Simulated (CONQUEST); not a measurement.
# HgS (F-43m) in CONQUEST: notebook

One crystal, HgS, is run at these levels: PBE; tasks: single point.

Program: CONQUEST 1.3. These are calculated values, not measurements. Logs are shortened: lines on timing, memory, paths and dates and some standing lists are left out, and cuts for length are marked.

## 1. The undisturbed crystal

The structure is cubic, space group F-43m (No. 216). The conventional cell has a = 5.852 Å, b = 5.852 Å, c = 5.852 Å, α = 90.00°, β = 90.00°, γ = 90.00°. Around Hg (site symmetry -43m) lie 4 S at 2.53 Å. Around S (site symmetry -43m) lie 4 Hg at 2.53 Å.

Measurements of this composition are mostly on another form, of space group No. 152.

## 2. Single point, PBE (atoms moved at random, drawn with an rms of 0.05 Å)

Conquest_input reads:

```
IO.Title HgS
IO.Coordinates coords.dat
IO.FractionalAtomicCoords T
IO.Iprint 2
IO.Iprint_init 1
General.NumberOfSpecies 2
General.PseudopotentialType hamann
AtomMove.TypeOfRun static
AtomMove.FullStress T
Grid.GridCutoff 120
DM.SolutionMethod diagon
Diag.MPMesh T
Diag.GammaCentred T
Diag.MPMeshX 7
Diag.MPMeshY 7
Diag.MPMeshZ 5
Diag.kT 0.00183747
minE.SCTolerance 1e-6
SC.MaxIters 100
IO.AtomChargeOutput T
%block ChemicalSpeciesLabel
1 200.590 Hg
2 32.070 S
%endblock
```

coords.dat reads:

```
    7.8192648242     0.0000000000     0.0000000000
    0.0000000000     7.8192648242     0.0000000000
    0.0000000000     0.0000000000    11.0581103635
4
  0.4937825000   0.5031055000   0.5024485000 1 T T T
  0.9937825000   0.0031055000   0.0024485000 1 T T T
  0.0061115000   0.4992875000   0.2457545000 2 T T T
  0.5061115000   0.9992875000   0.7457545000 2 T T T
```

Potentials or basis: PseudoDojo NC PBE, SZ, grid cutoff 120 Ha.

Command:

```sh
> Conquest
```

Output:

```text
Simulation cell dimensions:     7.8193 a0 x     7.8193 a0 x    11.0581 a0

      Atomic coordinates (a0)
         Atom         X         Y         Z  Species
            1    3.8610    3.9339    5.5561        1
            2    7.7706    0.0243    0.0271        1
            3    0.0478    3.9041    2.7176        2
            4    3.9574    7.8137    8.2466        2

         Monkhorst-Pack mesh:   7 x   7 x   5 gamma-centred
        This calculation includes non-local pseudopotentials,
         with a maximum core radius of      6.61936088

    Job title: HgS
    Job to be run: static calculation

    Ground state search:
      Support functions represented with PAO basis
      1:1 PAO to SF mapping
      Non-spin-polarised electrons
      Solving for the K matrix using diagonalisation
      Using Fermi-Dirac smearing

    Integration grid size:     40 x   40 x   60

    Integration grid spacing:  0.195 a0 x 0.195 a0 x 0.184 a0

    Number of species:  2
    --------------------------------------------------------
    |   #  mass (au)  Charge (e)  SF Rad (a0)  NSF  Label  |
    --------------------------------------------------------
    |   1    200.590      20.000        6.842   10  Hg     |
    |   2     32.070       6.000        6.451    4  S      |
    --------------------------------------------------------
          SCF tolerance:                 0.00000100
          SCF iterations:               100

    The functional used will be GGA PBE96

           radial cut-off to be used is taken to be max PAO cut-off radius for this species:    6.619361

           greatest ang. mom. for making density from PAOs:  2

           radial cut-off to be used is taken to be max PAO cut-off radius for this species:    6.083497

           greatest ang. mom. for making density from PAOs:  1
    Minimum blocs/proc is     1500. Maximum blocs/proc is     1500
    set_atom_dens: In set_atomic_density, electrons :      52.000000000000
 matrix_size & matrix_size_padH =           28          28

    Screened ion int: energy:    -280.718798098877 Ha

    new_SC_potl: Starting.  Tolerance:  0.10000E-05

    PulayMixSC: Starting Pulay mixing, A_up =  0.500 A_dn =  0.500
    PulayMixSC: Spin non-polarised calculation.
          Harris-Foulkes Energy            :      -355.166162914001461 Ha
          GroundState Energy (E-(1/2)TS)   :      -355.166180531483008 Ha
          Free Energy (E-TS)               :      -355.166198148964497 Ha
          DFT Total Energy                 :      -355.025458183720332 Ha
          Total number of electrons        :        52.000000000000490
    PulayMixSC: Pulay iteration     1 residual:              0.27451E-02
          Harris-Foulkes Energy            :      -355.079189673039139 Ha
          GroundState Energy (E-(1/2)TS)   :      -355.079214187862362 Ha
          Free Energy (E-TS)               :      -355.079238702685643 Ha
          DFT Total Energy                 :      -355.070943909752145 Ha
          Total number of electrons        :        52.000019176003953
    PulayMixSC: Pulay iteration     2 residual:              0.75189E-03
          Harris-Foulkes Energy            :      -355.073499287336631 Ha
          GroundState Energy (E-(1/2)TS)   :      -355.073524281458674 Ha
          Free Energy (E-TS)               :      -355.073549275580717 Ha
          DFT Total Energy                 :      -355.073423692961796 Ha
          Total number of electrons        :        52.000032773823108
    PulayMixSC: Pulay iteration     3 residual:              0.11349E-03
          Harris-Foulkes Energy            :      -355.073429140759686 Ha
          GroundState Energy (E-(1/2)TS)   :      -355.073454149364977 Ha
          Free Energy (E-TS)               :      -355.073479157970269 Ha
          DFT Total Energy                 :      -355.073424044760827 Ha
          Total number of electrons        :        52.000041671860501
    PulayMixSC: Pulay iteration     4 residual:              0.15821E-04
          Harris-Foulkes Energy            :      -355.073425659919394 Ha
          GroundState Energy (E-(1/2)TS)   :      -355.073450662915889 Ha
          Free Energy (E-TS)               :      -355.073475665912326 Ha
          DFT Total Energy                 :      -355.073425624040510 Ha
          Total number of electrons        :        52.000041749099118
    PulayMixSC: Pulay iteration     5 residual:              0.17836E-05
          Harris-Foulkes Energy            :      -355.073425499467476 Ha
          GroundState Energy (E-(1/2)TS)   :      -355.073450503846573 Ha
          Free Energy (E-TS)               :      -355.073475508225727 Ha
          DFT Total Energy                 :      -355.073425499382893 Ha
          Total number of electrons        :        52.000041683487957
    PulayMixSC: Pulay iteration     6 residual:              0.69979E-07
    PulayMixSC: Reached SCF tolerance of  0.69979E-07 after      6 iterations
      | Number of electrons      =        52.000042
      |* band energy as 2Tr[K.H] =       -60.297258860427164 Ha
      |  screened ion-ion energy =      -280.718798098877301 Ha
      |  Ha correction           =         0.833152988932041 Ha
      |  XC correction           =       -14.890525165515971 Ha
      | GS Energy as E-(1/2)TS   =      -355.073450503846573 Ha
      | Free Energy as E-TS      =      -355.073475508225727 Ha
      |* Harris-Foulkes energy   =      -355.073425499467476 Ha
      |* DFT total energy        =      -355.073425499382893 Ha
      |  estimated accuracy      =        -0.000000000084583 Ha

    force: Forces on atoms (Ha/a0)
    force:  Atom   X              Y              Z
    force:     1   0.0050535851  -0.0021471917  -0.0040854899
    force:     2   0.0050535851  -0.0021471917  -0.0040854899
    force:     3  -0.0050322208   0.0022378515   0.0040941075
    force:     4  -0.0050322208   0.0022378515   0.0040941075

    force: Maximum force :        0.00505359(Ha/a0) on atom         1 in x direction
    force: Force Residual:        0.00685322 Ha/a0
    force: Total stress:        -15.47504966    -0.05490811    -2.00972199 GPa
                            -0.05490811   -18.75092466    -0.73269216
                            -2.00972199    -0.73269216   -17.12166550
    force: Average pressure:     17.11587994 GPa

    force: Finished force
    get_E_and_F: Change in energy during last step of electronic optimisation:  0.16045E-06

    BIBLIOGRAPHY: Please consider citing the following references in the conquest.bib file

    CONQUEST:         Bowler2002pt, Miyazaki2004, Nakata2020
    Basis:            Bowler2019
    DM:               Bowler:2006xr
    Pseudopotentials: Hamann2013, Bowler2019
    XC functional:    Perdew1996
```

Wall time 7.5 s (1 thread of Intel Xeon 6975P-C (Granite Rapids), shared host); peak memory 0.23 GiB.

What came out:

```
Free energy            : -9662.0415 eV
Pressure               : 17.1 GPa
Largest force          : 0.353 eV/Å
Band gap on the k mesh : none (metal or under the smearing width)
Mulliken charges       : Hg +0.81; S -0.81 e
```

Forces on the atoms (eV/Å):
```
Hg   0.260 -0.110 -0.210
Hg   0.260 -0.110 -0.210
S   -0.259  0.115  0.211
S   -0.259  0.115  0.211
```

Caveat: the atomic basis is small; Mulliken charges move with the basis; the basis of atomic orbitals isn't converged, which shifts pressures, moduli and gaps. Spin-orbit coupling is left out, which matters for the levels of Hg.

## 3. Single point, PBE (atoms moved at random, drawn with an rms of 0.05 Å)

Edit Conquest_input of step 2 so:

```diff
@@ -10,10 +10,7 @@
 Grid.GridCutoff 120
-DM.SolutionMethod diagon
-Diag.MPMesh T
-Diag.GammaCentred T
-Diag.MPMeshX 7
-Diag.MPMeshY 7
-Diag.MPMeshZ 5
-Diag.kT 0.00183747
-minE.SCTolerance 1e-6
+DM.SolutionMethod ordern
+DM.L_range 8
+DM.LVariations 60
+minE.LTolerance 1e-6
+minE.SCTolerance 1e-5
 SC.MaxIters 100
```

coords.dat is that of step 2.

Potentials or basis: PseudoDojo NC PBE, SZ, linear scaling with L range 8 bohr, grid cutoff 120 Ha.

Command:

```sh
> Conquest
```

Run time: 19 s. Hardware: 1 thread of Intel Xeon 6975P-C (Granite Rapids), shared host; peak memory 0.23 GiB.

The run converged, but some of its settings lie outside the range that counts as converged, so its numbers aren't taken as properties of the crystal.

What came out:

```yaml
Free_energy: -9660.9848 eV
Pressure: 22.0 GPa
Largest_force: 0.447 eV/Å
Mulliken_charges: Hg +0.86; S -0.86 e
```

Caveat: the atomic basis is small; Mulliken charges move with the basis; the density matrix is cut off at a finite range, which raises the energy and shifts forces and pressure; the basis of atomic orbitals isn't converged, which shifts pressures, moduli and gaps.

## 4. Single point, PBE (atoms moved at random, drawn with an rms of 0.05 Å)

Edit Conquest_input of step 3 so:

```diff
@@ -11,3 +11,3 @@
 DM.SolutionMethod ordern
-DM.L_range 8
+DM.L_range 10
 DM.LVariations 60
```

coords.dat is that of step 3.

Potentials or basis: PseudoDojo NC PBE, SZ, linear scaling with L range 10 bohr, grid cutoff 120 Ha.

Command:

```sh
> Conquest
```

Output:

```text
Simulation cell dimensions:     7.8193 a0 x     7.8193 a0 x    11.0581 a0

      Atomic coordinates (a0)
         Atom         X         Y         Z  Species
            1    3.8610    3.9339    5.5561        1
            2    7.7706    0.0243    0.0271        1
            3    0.0478    3.9041    2.7176        2
            4    3.9574    7.8137    8.2466        2
        This calculation includes non-local pseudopotentials,
         with a maximum core radius of      6.61936088

WARNING: S range greater than L !     13.683713442350     10.000000000000

    Job title: HgS
    Job to be run: static calculation

    Ground state search:
      Support functions represented with PAO basis
      1:1 PAO to SF mapping
      Non-spin-polarised electrons
      Solving for the K matrix using order N with LNV

    Integration grid size:     40 x   40 x   60

    Integration grid spacing:  0.195 a0 x 0.195 a0 x 0.184 a0

[... 402 lines left out ...]
          DFT Total Energy                 :      -355.043466289435742 Ha
          Total number of electrons        :        52.000040409322288
    PulayMixSC: Pulay iteration     5 residual:              0.35168E-05
    PulayMixSC: Reached SCF tolerance of  0.35168E-05 after      5 iterations
      | Number of electrons      =        52.000040
      |* band energy as 2Tr[K.H] =       -60.238424518201249 Ha
      |  screened ion-ion energy =      -280.718798098877301 Ha
      |  Ha correction           =         0.800150021853881 Ha
      |  XC correction           =       -14.886054134525637 Ha
      |* Harris-Foulkes energy   =      -355.043466565887684 Ha
      |* DFT total energy        =      -355.043466289435742 Ha
      |  estimated accuracy      =        -0.000000276451942 Ha

    force: Forces on atoms (Ha/a0)
    force:  Atom   X              Y              Z
    force:     1   0.0062906056  -0.0025367065  -0.0050348606
    force:     2   0.0062906056  -0.0025367065  -0.0050348606
    force:     3  -0.0064061589   0.0026675343   0.0051447673
    force:     4  -0.0064061589   0.0026675343   0.0051447673

    force: Maximum force :        0.00640616(Ha/a0) on atom         4 in x direction
    force: Force Residual:        0.00854341 Ha/a0
    force: Total stress:        -20.59754359    -0.05932961    -2.33753814 GPa
                            -0.05929976   -24.39097517    -0.82806723
                            -2.33763768    -0.82812036   -22.50026218
    force: Average pressure:     22.49626031 GPa

    force: Finished force
    get_E_and_F: Change in energy during last step of electronic optimisation:  0.21297E-05

    BIBLIOGRAPHY: Please consider citing the following references in the conquest.bib file

    CONQUEST:         Bowler2002pt, Miyazaki2004, Nakata2020
    Basis:            Bowler2019
    DM:               Bowler:1999if, Bowler2001, Bowler2010
    Pseudopotentials: Hamann2013, Bowler2019
    XC functional:    Perdew1996

    Warnings written to file Conquest_warnings; please check
```

It took 25 s on 1 thread of Intel Xeon 6975P-C (Granite Rapids), shared host; peak memory 0.23 GiB.

The run converged, but some of its settings lie outside the range that counts as converged, so its numbers aren't taken as properties of the crystal.

Results:

```
Free energy      : -9661.2249 eV
Pressure         : 22.5 GPa
Largest force    : 0.444 eV/Å
Mulliken charges : Hg +0.84; S -0.84 e
```

Caveat: the atomic basis is small; Mulliken charges move with the basis; the density matrix is cut off at a finite range, which raises the energy and shifts forces and pressure; the basis of atomic orbitals isn't converged, which shifts pressures, moduli and gaps.

## 5. Single point, PBE (atoms moved at random, drawn with an rms of 0.05 Å)

Edit Conquest_input of step 4 so:

```diff
@@ -11,3 +11,3 @@
 DM.SolutionMethod ordern
-DM.L_range 10
+DM.L_range 12
 DM.LVariations 60
```

coords.dat is that of step 4.

Potentials or basis: PseudoDojo NC PBE, SZ, linear scaling with L range 12 bohr, grid cutoff 120 Ha.

Command:

```sh
> Conquest
```

It took 36 s on 1 thread of Intel Xeon 6975P-C (Granite Rapids), shared host; peak memory 0.23 GiB.

These settings aren't checked as converged: the numbers below hold their error.

Results:

```
Free energy      : -9661.3550 eV
Pressure         : 21.9 GPa
Largest force    : 0.512 eV/Å
Mulliken charges : Hg +0.84; S -0.84 e
```

Caveat: the atomic basis is small; Mulliken charges move with the basis; the density matrix is cut off at a finite range, which raises the energy and shifts forces and pressure; the basis of atomic orbitals isn't converged, which shifts pressures, moduli and gaps.

## 6. Single point, PBE (atoms moved at random, drawn with an rms of 0.05 Å)

Edit Conquest_input of step 5 so:

```diff
@@ -11,3 +11,3 @@
 DM.SolutionMethod ordern
-DM.L_range 12
+DM.L_range 14
 DM.LVariations 60
```

coords.dat is that of step 5.

Potentials or basis: PseudoDojo NC PBE, SZ, linear scaling with L range 14 bohr, grid cutoff 120 Ha.

Command:

```sh
> Conquest
```

It took 60 s on 1 thread of Intel Xeon 6975P-C (Granite Rapids), shared host; peak memory 0.24 GiB.

Results (log left out):

```yaml
Free_energy: -9661.7533 eV
Pressure: 19.4 GPa
Largest_force: 0.379 eV/Å
Mulliken_charges: Hg +0.82; S -0.82 e
```

Forces on the atoms (eV/Å):
```
Hg   0.271 -0.111 -0.218
Hg   0.271 -0.111 -0.218
S   -0.280  0.119  0.226
S   -0.280  0.119  0.226
```

Caveat: the atomic basis is small; Mulliken charges move with the basis; the density matrix is cut off at a finite range, which raises the energy and shifts forces and pressure; the basis of atomic orbitals isn't converged, which shifts pressures, moduli and gaps. The run has no spin-orbit coupling, so splittings on Hg are missing.
